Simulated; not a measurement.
Input and command of a calculation (plane waves; scalar-relativistic PAW potentials unless the input names others):

```yaml
crystal:
  lattice:
    - [2.6649775421, 0.0, 0.0]
    - [-1.332488771, 2.307938252, 0.0]
    - [0.0, 0.0, 26.677835154]
  atoms:
    - { symbol: Ru, position: [0.6666666667, 0.3333333333, 0.3186165575] }
    - { symbol: Ru, position: [0.3333333333, 0.6666666667, 0.4001803366] }
    - { symbol: Ru, position: [0.0, 0.0, 0.4821398472] }
    - { symbol: Ru, position: [0.6666666667, 0.3333333333, 0.5630182399] }
    - { symbol: C, position: [0.6666666667, 0.3333333333, 0.6334852186] }
    - { symbol: O, position: [0.6666666667, 0.3333333333, 0.6765813938] }
basis:
  ecutwfc: 420
kpoints:
  mp_grid: { grid: [12, 12, 1] }
hamiltonian:
  xc: pbesol
scf:
  occupations: { method: methfessel_paxton, width: 2.0 }
  max_iter: 60
output:
  forces: true
  eigenvalues: true
efield:
  axis: 3
  dipole_correction: true
  ramp_width: 0.04
```

```bash
dft run input.yaml --threads 1 --pin off --max-ram 3072MiB --backend cpu --events-out ev --progress --plain --runs-dir out
```

Abridged log:
```
Basis set: ecut = 420 eV, 3275 PW (Γ), exchange–correlation on 36×36×360 points (8 copies of the dense FFT grid, shifted against one another)
Bands: 63, of which v1, the nominal top of the filled ones, is band 37 counted from 1 (36 counted from 0)
Symmetry: 6 space group operations
k-points: 19 of 144 (time reversal used)
SCF iter   1: F=—  HF=-24070.329388 eV  |F-HF|=—  |Δ(HF+E_count)|=         —  Δρ=1.82e-2  dr2=2.96e0  ethr=1.77e-3  p=-0.037 e·Å  D=-4.10e-2 V/Å  ΔV_dip=1.09 eV  dr2_dipole=1.63e-1  V_vac-E_F(+/−)=5.97/4.88 eV  ⟨swp⟩=12.4  Hψ=7231  notcnv=0
efield: sawtooth ramp at fractional position 0.9776 (placed from the atoms, in the widest stretch of the axis that holds none; the zero of the levels goes with the place), width 0.0400; the density the first Hamiltonian is built on has a dipole p = -0.037 e·Å; the dipole correction subtracts the counter field D = -4.10e-2 V/Å, which shifts the + side's vacuum level by +1.09 eV against the − side's; the planar-averaged density in the ramp window peaks in size at 1.9e-5 e/Å³
SCF iter   2: F=—  HF=-24070.240676 eV  |F-HF|=—  |Δ(HF+E_count)|=   8.87e-2  S|Δr|=    0.00e0  Δρ=5.74e-3  dr2=8.24e-2  ethr=1.77e-3  p=-0.045 e·Å  D=-4.95e-2 V/Å  ΔV_dip=1.32 eV  dr2_dipole=2.02e-3  V_vac-E_F(+/−)=6.40/5.08 eV  ⟨swp⟩=1.0  Hψ=1387  notcnv=0
SCF iter   3: F=—  HF=-24070.232560 eV  |F-HF|=—  |Δ(HF+E_count)|=   8.12e-3  S|Δr|=    0.00e0  Δρ=2.75e-3  dr2=2.71e-2  ethr=1.11e-4  p=-0.043 e·Å  D=-4.71e-2 V/Å  ΔV_dip=1.26 eV  dr2_dipole=5.96e-7  V_vac-E_F(+/−)=6.36/5.11 eV  ⟨swp⟩=3.2  Hψ=2087  notcnv=0
SCF iter   4: F=—  HF=-24070.226325 eV  |F-HF|=—  |Δ(HF+E_count)|=   6.23e-3  S|Δr|=    0.00e0  Δρ=3.92e-4  dr2=4.99e-4  ethr=3.66e-5  p=-0.042 e·Å  D=-4.67e-2 V/Å  ΔV_dip=1.25 eV  dr2_dipole=6.28e-6  V_vac-E_F(+/−)=6.34/5.10 eV  ⟨swp⟩=2.6  Hψ=1635  notcnv=0
SCF iter   5: F=—  HF=-24070.226363 eV  |F-HF|=—  |Δ(HF+E_count)|=   3.87e-5  S|Δr|=    0.00e0  Δρ=1.63e-4  dr2=4.60e-5  ethr=6.75e-7  p=-0.042 e·Å  D=-4.65e-2 V/Å  ΔV_dip=1.24 eV  dr2_dipole=7.75e-7  V_vac-E_F(+/−)=6.34/5.10 eV  ⟨swp⟩=2.7  Hψ=2028  notcnv=0
SCF iter   6: F=—  HF=-24070.226415 eV  |F-HF|=—  |Δ(HF+E_count)|=   5.14e-5  S|Δr|=    0.00e0  Δρ=4.60e-5  dr2=2.79e-6  ethr=6.22e-8  p=-0.042 e·Å  D=-4.64e-2 V/Å  ΔV_dip=1.24 eV  dr2_dipole=3.58e-7  V_vac-E_F(+/−)=6.35/5.11 eV  ⟨swp⟩=3.0  Hψ=2185  notcnv=0
SCF iter   7: F=—  HF=-24070.226421 eV  |F-HF|=—  |Δ(HF+E_count)|=   6.29e-6  S|Δr|=    0.00e0  Δρ=1.27e-5  dr2=3.60e-7  ethr=3.78e-9  p=-0.042 e·Å  D=-4.62e-2 V/Å  ΔV_dip=1.23 eV  dr2_dipole=2.13e-8  V_vac-E_F(+/−)=6.34/5.11 eV  ⟨swp⟩=3.3  Hψ=2008  notcnv=0
SCF iter   8: F=-24070.226421 eV  HF=-24070.226421 eV  |F-HF|=7.92e-9  |Δ(HF+E_count)|=   3.56e-7  S|Δr|=    0.00e0  Δρ=3.93e-6  dr2=6.00e-8  ethr=1.35e-10  p=-0.042 e·Å  D=-4.62e-2 V/Å  ΔV_dip=1.23 eV  dr2_dipole=4.08e-9  V_vac-E_F(+/−)=6.35/5.11 eV  ⟨swp⟩=20.7  Hψ=7865  notcnv=0
SCF 1 converged in 8 iterations: F = -24070.226421 eV  dr2 = 6.00e-8
SCF converged after 8 iterations
Stability not checked: this state was not tested for a lower state beside it, because cold or Methfessel-Paxton smearing, or corrected tetrahedra, fill the levels in a way that the test cannot read (fill_not_monotonic; see scf.lower_state_search)
Free energy (F): -24070.226421 eV
Harris-Foulkes:  -24070.226421 eV  (|F-HF|=7.92e-9)
Internal energy: -24070.057726 eV  (E = F + TS)
E sigma→0 (E₀):  -24070.184248 eV
Entropy (-TS):   -0.168695 eV (-28.116 meV/atom)
Fermi energy:    5.170594 eV
Step filling:    the computed levels leave a gap of 0.0013 eV = 0.0 smearing widths at the electron count; against every level under it full and every level over it empty, smearing changes F+E_penalty+E_count by +46.031 meV and its σ→0 estimate by +88.205 meV
Dipole field:    D = -0.046094 V/Å  (p = -0.041797 e·Å, saw-weighted, corrected)
Work function:   Φ+ = 6.3447 eV   Φ− = 5.1150 eV
Levels:          The Fermi level and band energies are counted from a zero that moves with the ramp; work functions are not
--- Forces (eV/Å), atoms counted from 1 ---
  atom   1  Ru     0.00000000     0.00000000     0.60698892
  atom   2  Ru     0.00000000     0.00000000    -0.68416790
  atom   3  Ru     0.00000000     0.00000000    -0.00034034
  atom   4  Ru     0.00000000     0.00000000     0.19964452
  atom   5  C      0.00000000     0.00000000     0.02192004
  atom   6  O      0.00000000     0.00000000    -0.14411515
```

Problem. What should be changed?

Solution. The fault is a smearing of electronvolts (scf.occupations: {"method": "gaussian", "width": 0.1} → {"method": "methfessel_paxton", "width": 2.0}, the first being the value of the sound run). Setting it back cures it. The run converged all the same, with an energy at zero smearing 12.86 meV/atom above the reference's, largest force 0.684 eV/Å, no gap on the mesh, so convergence alone doesn't show that an input is right. A reference run on usual settings, whose relaxation ended at this geometry, converged, and the end of its own relaxation has largest force 0.930 eV/Å (on an atom or along a direction that it held fixed), no gap on the mesh.

Time and hardware: 4 timed runs behind this took 11 to 92 s of wall time each, on one thread (processor not recorded). For example: PBEsol cell relaxation, 11 s; PBEsol relaxation (2 runs, 4 to 6 atoms), 41 to 92 s each. The times give a sense of scale, and aren't a controlled comparison. The program was a development build.
